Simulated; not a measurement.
A crystal relaxed with r2SCAN has space group R-3:H (No. 148) and a = 5.207 Å, c = 13.610 Å.

```csv
atom,site,x,y,z
Li,3b,0.3333,0.6667,0.1667
Xx,3a,0.0000,0.0000,0.0000
F,18f,0.4033,0.3942,0.2525
```

The r2SCAN gap is indirect, 6.13 eV (Γ to L), below the direct gap of 6.18 eV at Γ. With HSE06 the valence top lies at Γ and the conduction bottom at L, 7.61 eV higher; the smallest vertical gap, at Γ, is 7.66 eV. Meshes: r2SCAN 6×6×6, HSE06 4×4×4. r2SCAN's ε∞ is 2.2 along all three axes, to this precision.

Q: Which element is Xx?
A. V
B. Sb
C. Nb
D. Ta

A: C. Xx is Nb: LiNbF6 (R-3) from a database structure. Li is surrounded by 6 F at 2.01 Å; Nb is surrounded by 6 F at 1.90 Å; F is surrounded by 1 Nb at 1.90 Å and 1 Li at 2.01 Å.

The values are computed, spin-unpolarised, and not measurements.

The runs are scalar-relativistic, without spin-orbit coupling.

The meshes of the hybrids are coarse, so their gaps aren't converged to the digits shown.

Run times: 7 timed runs behind this (inputs of 8 atoms) took 7 s to 3 min of wall time each (median 74 s), on 4 threads of Arm Neoverse V1. The hosts were shared with other jobs. The program was a development build.
